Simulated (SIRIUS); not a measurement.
HfTe2, 3 atoms in the cell. It takes space group P-3m1 (No. 164, trigonal). The conventional cell has a = 3.992 Å, b = 3.992 Å, c = 7.032 Å, α = 90.00°, β = 90.00°, γ = 120.00°. Hf (site symmetry -3m) is surrounded by 6 Te at 2.89 Å. Around Te (site symmetry 3m) lie 3 Hf at 2.89 Å. The cell is a database's computed one.

```yaml
Program: SIRIUS 7.12.0
Task: band structure
Functional: PBE
Potentials_or_basis: all-electron FP-LAPW (no relativity for the valence, core without relativity)
Cutoff: 164 eV
Basis: apw+lo standard
k_mesh: 8 × 8 × 4
Occupations: fermi-dirac, width 0.05 eV
Spin: no spin polarisation
Muffin_tin_radii: Hf 2.65, Te 2.54 bohr
Basis_cutoff_gk_cutoff: 3.47 1/bohr
Cutoff_of_density_and_potential_pw_cutoff: 20 1/bohr
lmax_of_the_basis: 11
lmax_of_density_and_potential: 8
Valence_relativity: none
Core_states: Hf 1s2s2p3s3p3d4s4p4d, Te 1s2s2p3s3p3d
Local_orbitals_radial_functions: Hf 17, Te 14
Reference_energy_of_the_basis: 0.2 Ha
Smallest_sphere_radius_times_basis_cutoff: 8.81
Core_relativity: none
Start_of_the_SCF: LDA density
```

Potentials or basis: all-electron FP-LAPW (no relativity for the valence, core without relativity), apw+lo standard.

Launch:

```bash
$ OMP_NUM_THREADS=1 sirius.scf --input=sirius_start.json --output=start.json
$ OMP_NUM_THREADS=1 sirius.scf --input=sirius.json --output=output.json --task=1
$ OMP_NUM_THREADS=1 sirius.scf --input=sirius_bands.json --output=bands_out.json --task=2
```

Hardware: 1 thread of Arm Neoverse V2, with other jobs on the host.

Estimate the wall time of this run.

Wall time 4.8 min on 1 thread of Arm Neoverse V2, on a shared host, peak memory 0.84 GiB. Counts: scf iterations 10, k points 35, plane waves 465, basis 642, bands 47.
